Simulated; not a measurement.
**Response of YAs to small distortions**

```
CELL_PARAMETERS angstrom
0.00000 2.89300 2.89300
2.89300 0.00000 2.89300
2.89300 2.89300 0.00000
ATOMIC_POSITIONS crystal
Y 0.00000 0.00000 0.00000
As 0.50000 0.50000 0.50000
```

Atom numbers follow the list: Y1, As2.

The conventional cell has a = 5.786 Å, b = 5.786 Å, c = 5.786 Å, α = 90.00°, β = 90.00°, γ = 90.00°. Y (atom 1) is surrounded by 6 As at 2.89 Å. As (atom 2) has 6 Y at 2.89 Å as nearest neighbours.

The cell is COD entry 9008767, as deposited and not checked against the literature; nothing was relaxed.

Method: DFT, PBEsol, all-electron LAPW, scalar-relativistic.

Sampling and basis: a Γ-centred 12×12×12 k mesh, Fermi–Dirac smearing of 0.05 eV, basis error target 0.25 meV/atom, no spin polarisation.

The unchanged cell is at -1.56 GPa.

In a metal, stresses and small energies carry noise from the k mesh.

x, y and z are the Cartesian axes of the cell as listed; fractional coordinates follow a strain, and an engineering shear is twice the off-diagonal strain component.

Problem. With this change (equal xy, yz and zx engineering shear strains of -2 %), what becomes of the energy and stress?

Solution. Energy change +3 meV/atom; stress change (xx, yy, zz, yz, xz, xy) 0.01, 0.01, 0.01, 0.76, 0.76, 0.76 GPa, compression positive.

Problem. With this change (equal xy, yz and zx engineering shear strains of -1 %), what becomes of the energy and stress?

Solution. Energy change under 1 meV/atom; stress change (xx, yy, zz, yz, xz, xy) 0.00, 0.00, 0.00, 0.38, 0.38, 0.38 GPa, compression positive.

Problem. With this change (equal xy, yz and zx engineering shear strains of +1 %), what becomes of the energy and stress?

Solution. Energy change under 1 meV/atom; stress change (xx, yy, zz, yz, xz, xy) 0.00, 0.00, 0.00, -0.39, -0.39, -0.39 GPa, compression positive.

Problem. With this change (equal xy, yz and zx engineering shear strains of +2 %), what becomes of the energy and stress?

Solution. Energy change +4 meV/atom; stress change (xx, yy, zz, yz, xz, xy) 0.01, 0.01, 0.01, -0.81, -0.81, -0.81 GPa, compression positive.

Cost: 5 timed runs behind this (inputs of 2 atoms) took 41 to 72 s of wall time each (median 59 s), on one thread of Arm Neoverse V1. Launch command: `dft run input.yaml --threads 1 --pin off --max-ram 3072MiB --backend cpu --events-out ev --progress --plain --runs-dir out`. The hosts were shared, so the times are rough. The program was a development build.
